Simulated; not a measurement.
**HgS: computed properties**

Computed with DFT r2SCAN, scalar-relativistic, plane waves, PAW.

Settings: cutoff 500 eV, Γ-centred mesh 12×12×4 on the computed 6-atom cell, Gaussian smearing of 0.02 eV; no spin polarisation.

The structure is relaxed at this level of theory with its symmetry kept.

```cif
data_structure
_symmetry_space_group_name_H-M 'P 1'
_symmetry_Int_Tables_number 1
_cell_length_a 4.2652
_cell_length_b 4.2652
_cell_length_c 9.6284
_cell_angle_alpha 90.000
_cell_angle_beta 90.000
_cell_angle_gamma 120.000
_cell_volume 151.69
loop_
_atom_site_label
_atom_site_type_symbol
_atom_site_fract_x
_atom_site_fract_y
_atom_site_fract_z
_atom_site_occupancy
Hg1 Hg 0.74421 0.00000 0.66667 1
Hg2 Hg 0.00000 0.74421 0.33333 1
Hg3 Hg 0.25579 0.25579 0.00000 1
S1 S 0.47281 0.00000 0.16667 1
S2 S 0.00000 0.47281 0.83333 1
S3 S 0.52719 0.52719 0.50000 1
```

Task: Formation energy from the elements' standard states (Br, Hg as crystals; uncorrected)?

Result: -0.241 eV/atom.

Task: Generalised Kohn–Sham band gap?

Result: 1.90 eV, indirect from (0.000, 0.000, 0.286) to Γ.

Task: Löwdin character of the top 1 eV of the valence band?

Result: S 3p 87 %, Hg 5d 7 %.

Task: Löwdin character of the lowest 1 eV of the conduction band?

Result: S 3p 39 %, Hg 6s 36 %, unprojected 14 %.

Task: Electron masses at the edge by Cartesian direction of the standard setting (m_e; degenerate bands sorted by energy; no spin-orbit coupling)?

Result: x: 0.92; y: 0.92; z: 0.38.

Task: Hole masses at the edge by Cartesian direction of the standard setting (m_e; degenerate bands sorted by energy; no spin-orbit coupling)?

Result: x: 0.69; y: 0.69; z: 2.7.

Task: Bader charges (e)?

Result: Hg (3 in the cell) 0.58, S (3 in the cell) -0.58.

Spin-orbit coupling is left out, which matters for the bands of heavy elements.

Cost: 3 runs of about 6.9 core-minutes in all, on Intel Xeon Platinum 8488C (Sapphire Rapids) (shared hosts).